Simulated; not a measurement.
Band structure of AlRh

```yaml
crystal:
  lattice:
    - [2.97732, 0.00000, 0.00000]
    - [0.00000, 2.97732, 0.00000]
    - [0.00000, 0.00000, 2.97732]
  atoms:
    - { symbol: Al, position: [0.00000, 0.00000, 0.00000] }
    - { symbol: Rh, position: [0.50000, 0.50000, 0.50000] }
```

Atoms are numbered in the order listed.

The cell is the one relaxed in the Materials Project (mp-364), not relaxed further here; entries there can be hypothetical.

Computed with DFT, r2SCAN, all-electron LAPW, scalar-relativistic.

Numerical set-up: a Γ-centred 11×11×11 k mesh, Fermi–Dirac smearing of 0.03 eV, basis error target 0.5 meV/atom, no spin polarisation.

Points in fractions of the reciprocal vectors of this cell: Γ (0, 0, 0), X (0, 0.5, 0), M (0.5, 0.5, 0), R (0.5, 0.5, 0.5). The path joins them by straight lines in the order Γ–X–M–Γ–R–X–R–M; legs that retrace an earlier one aren't tabulated. Energies are in eV from the Fermi level.

Question: Is there a gap?

Answer: none: bands cross the Fermi level, a metal.

Question: List the levels between -14 and 2.5 eV at the symmetry points.

Answer: 
Γ: -11.52, -5.29 (×2), -1.96 (×3)
X: -7.55, -7.06, -4.54, -3.53 (×2), -1.74, 0.24
M: -7.65, -4.79, -3.16 (×2), -2.85 (×2), -0.63
R: -6.37 (×3), -0.55 (×2), 2.23

Cost: the run behind this (2 atoms in its input) needed 19 s of wall time on one thread (processor not recorded). Launch command: `dft run input.yaml --threads 1 --pin off --max-ram 2048MiB --backend cpu --events-out ev --progress --plain --runs-dir out`. The program was a development build.
